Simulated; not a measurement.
ZrTiN2, 4 atoms in the cell. The typed cell holds 4 atoms: a = 3.159 Å, b = 3.159 Å, c = 4.460 Å, α = 90.00°, β = 90.00°, γ = 90.00°. The cell comes from a database or a generator and needn't be the stable form of this composition. The cell isn't the ideal one: atoms moved at random, drawn with an rms of 0.05 Å.

| Quantity | Value |
| --- | --- |
| Program | unnamed code |
| Task | single point |
| Functional | PBEsol |
| Potentials or basis | built-in PAW |
| Cutoff | 420 eV (not typed: the program's choice for these potentials) |
| k mesh | 8 × 8 × 6 |
| Occupations | fermi-dirac, width 0.05 eV |
| Spin | no spin polarisation |

Potentials or basis: built-in PAW.

The run is started by

```sh
$ dft run input.yaml --threads 2 --pin off --max-ram 5632MiB --backend cpu --events-out ev --progress --plain --runs-dir out
```

Hardware: 2 threads of AMD EPYC 7R43 64-Core Processor (Zen 3), on a shared host.

**Question.** How long does it take, and how much memory?

**Answer.** Wall time 9 s on 2 threads of AMD EPYC 7R43 64-Core Processor (Zen 3), on a shared host, peak memory 0.53 GiB. Counts: scf iterations 7, plane waves 855, k points 196, bands 21.
